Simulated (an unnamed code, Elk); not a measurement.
# Where the states of Cu lie

```
Cu
1.0
     0.00000    1.80750    1.80750
     1.80750    0.00000    1.80750
     1.80750    1.80750    0.00000
Cu
1
Direct
  0.00000 0.00000 0.00000
```

The cell is COD entry 5000216, as deposited and not checked against the literature; nothing was relaxed.

Computed with Elk 11.2.3 with local patches, DFT, PBE, all-electron APW+lo, Dirac cores, scalar-relativistic bands.

Settings: a Γ-centred 16×16×16 k mesh, Fermi–Dirac smearing of 0.0544 eV, R·Kmax = 8 on the mean sphere radius, lmax = 10, no spin polarisation; the unnamed code's LAPW agrees with Elk's plain run of this crystal in finding no gap (where the two part, Elk's levels and gaps are left out).

States per eV and cell, averaged over 0.4 eV, from -9.4 to 5.9 eV, with energies (bin centres) from the Fermi level; empty bins are left out. The partial columns, the largest 4 alone, are parts inside the muffin-tin spheres by angular momentum, or the part between the spheres (interstitial), summed over atoms of an element.

```csv
E (eV),total,Cu d,interstitial,Cu p,Cu s
-9.3,0.02,0.00,0.01,0.00,0.01
-8.9,0.05,0.00,0.02,0.00,0.02
-8.5,0.07,0.00,0.03,0.00,0.03
-8.1,0.09,0.00,0.04,0.00,0.04
-7.7,0.11,0.00,0.05,0.01,0.05
-7.4,0.12,0.00,0.06,0.01,0.05
-7.0,0.15,0.01,0.07,0.01,0.06
-6.6,0.17,0.01,0.07,0.02,0.06
-6.2,0.21,0.03,0.09,0.02,0.07
-5.8,0.26,0.05,0.10,0.03,0.08
-5.4,0.37,0.12,0.13,0.04,0.09
-5.0,0.70,0.35,0.19,0.05,0.12
-4.7,1.18,0.76,0.25,0.05,0.11
-4.3,1.77,1.36,0.27,0.06,0.07
-3.9,2.12,1.76,0.26,0.07,0.02
-3.5,2.44,2.09,0.26,0.08,0.01
-3.1,3.48,3.05,0.29,0.11,0.02
-2.7,3.43,3.10,0.22,0.08,0.02
-2.3,3.21,2.99,0.14,0.05,0.01
-2.0,3.62,3.48,0.09,0.03,0.01
-1.6,3.20,3.11,0.06,0.02,0.01
-1.2,0.82,0.73,0.04,0.02,0.02
-0.8,0.37,0.25,0.05,0.04,0.02
-0.4,0.34,0.21,0.06,0.05,0.03
0.0,0.32,0.17,0.07,0.05,0.03
0.4,0.30,0.14,0.07,0.06,0.03
0.7,0.29,0.12,0.08,0.06,0.03
1.1,0.28,0.11,0.08,0.07,0.02
1.5,0.27,0.09,0.08,0.07,0.02
1.9,0.26,0.08,0.08,0.07,0.02
2.3,0.24,0.07,0.08,0.07,0.02
2.7,0.21,0.06,0.07,0.06,0.02
3.1,0.19,0.05,0.07,0.06,0.01
3.4,0.17,0.04,0.06,0.06,0.01
3.8,0.18,0.05,0.06,0.05,0.02
4.2,0.23,0.07,0.07,0.04,0.05
4.6,0.25,0.07,0.07,0.04,0.07
5.0,0.25,0.07,0.08,0.04,0.07
5.4,0.27,0.07,0.09,0.05,0.06
5.8,0.29,0.07,0.10,0.07,0.06
```

**Question.** Which of the resolved shells contributes most within 0.3 eV of the Fermi level?

**Answer.** Cu d, with 51 % of all states there; Cu p follows with 17 %.

**Question.** Where is the centre of the filled Cu d states between -15 eV and the top of the filled states?

**Answer.** -2.73 eV from the Fermi level.

Wall-clock times: unnamed code, 33 s on one thread of Intel Xeon Platinum 8259CL (Skylake/Cascade Lake). The hosts were shared, and the unnamed code was a development build.
